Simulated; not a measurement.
Ti2O:

```xyz
3
Lattice="2.9194 0.0000 0.0000 -1.4597 2.5283 0.0000 0.0000 0.0000 4.7130" Properties=species:S:1:pos:R:3 pbc="T T T"
Ti    0.0000    1.6855    3.3993
Ti    1.4597    0.8428    1.3137
O     0.0000    0.0000    0.0000
```

* Program: an electronic-structure code
* Task: single point
* Functional: PBE
* Potentials or basis: all-electron LAPW, scalar-relativistic
* Cutoff: 345 eV (chosen from the basis error)
* Basis error allowed: 0.001 eV/atom
* k mesh: 10 × 10 × 6
* Occupations: fermi-dirac, width 0.05 eV
* Spin: no spin polarisation

On this cell: pressure 11.9 GPa; largest force 1.111 eV/Å; band gap on the k mesh none (metal or under the smearing width).

The same run follows on a disturbed copy (atoms moved at random, drawn with an rms of 0.05 Å):

```
CELL_PARAMETERS angstrom
2.91940 0.00000 0.00000
-1.45970 2.52827 0.00000
0.00000 0.00000 4.71300
ATOMIC_POSITIONS crystal
Ti 0.34209 0.66171 0.72915
Ti 0.67207 0.34325 0.28370
O 0.01266 0.01127 0.00122
```

Task: What does the disturbed cell give?

Result: The energy (extrapolated to zero smearing) moves by -1.4 meV/atom; pressure 12.0 GPa; largest force 1.117 eV/Å; band gap on the k mesh none (metal or under the smearing width).

Forces on the atoms (eV/Å):
```
Ti  -0.079  0.213  0.777
Ti   0.109 -0.005 -1.112
O   -0.030 -0.208  0.334
```

Stress tensor (GPa, compression positive):
```
10.43 -0.31  0.09
-0.31 10.02 -0.32
 0.09 -0.32 15.61
```

Caveats: semilocal functionals often make such compounds metallic where correlation or magnetic order opens a gap, which also shifts bond lengths; forces of over 1 eV/Å show positions far from the minimum, so gaps and moduli don't describe the material at rest (some runs).

The runs don't all hold the same shells in valence.

Timing: of two timed runs behind this (PBE single point; inputs of 3 atoms), the shorter took 15 s of wall time and the longer 2 min, on 2 threads of Arm Neoverse V2. Launch command: `dft run input.yaml --threads 2 --pin off --max-ram 6144MiB --backend cpu --events-out ev --progress --plain --runs-dir out`. The hosts were shared, so the times are rough. The program was a development build.
